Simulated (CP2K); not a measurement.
Si2Ni under changes of volume

One of the cells (13.166 Å³/atom); the others are scaled copies at fixed shape and fractional positions:

```xyz
3
Lattice="3.8226 0.0000 0.0000 1.9113 3.3105 0.0000 1.9113 1.1035 3.1212" Properties=species:S:1:pos:R:3 pbc="T T T"
Ni    0.0000    0.0000    0.0000
Si    5.7339    3.3105    2.3409
Si    1.9113    1.1035    0.7803
```

* Program: CP2K 2026.2
* Functional: LDA
* Potentials or basis: GTH_POTENTIALS Ni GTH-PADE-q18, Si GTH-PADE-q4; TZVP-MOLOPT-SR-GTH, TZVP-MOLOPT-PBE-GTH basis
* Density cutoff: 8163 eV
* k mesh: 9 × 9 × 9
* Occupations: fermi-dirac, width 0.05 eV
* Spin: collinear spin, ferromagnetic start
* Starting moments: [1.0, 0.0, 0.0] μB

| volume (Å³/atom) | energy over the lowest point (meV/atom) | pressure (GPa) |
| --- | --- | --- |
| 12.376 | ? | ? |
| 12.639 | 0.00 | 1.4 |
| 12.902 | 0.26 | -1.9 |
| 13.166 | 5.70 | -4.9 |
| 13.429 | 15.88 | -7.6 |
| 13.692 | 30.38 | -10.1 |
| 13.956 | 48.79 | -12.3 |

What does the run at 12.376 Å³/atom give?

Energy over the lowest point 5.43 meV/atom; pressure 5.1 GPa.

Worked out: A Birch-Murnaghan fit of order 3 (a polynomial in V^(-2/3)) to the other rows has its minimum at 12.76 Å³/atom with B0 = V·E''(V) = 162 GPa and B' = 3.7. It gives 5.50 meV/atom at 12.376 Å³/atom, against the run's 5.43, and -dE/dV = 5.2 GPa, against 5.1.

Energies are extrapolated to zero smearing.

Caveats: the basis of atomic orbitals isn't converged, which shifts pressures, moduli and gaps.

Timing: 7 timed runs behind this (LDA single point; inputs of 3 atoms) took 2.1 to 3.1 min of wall time each (median 2.3 min), on one thread of Arm Neoverse V1. Launch command: `OMP_NUM_THREADS=1 cp2k.psmp -i si2ni_eos.inp -o si2ni_eos.out`. The hosts were shared, so the times are rough.
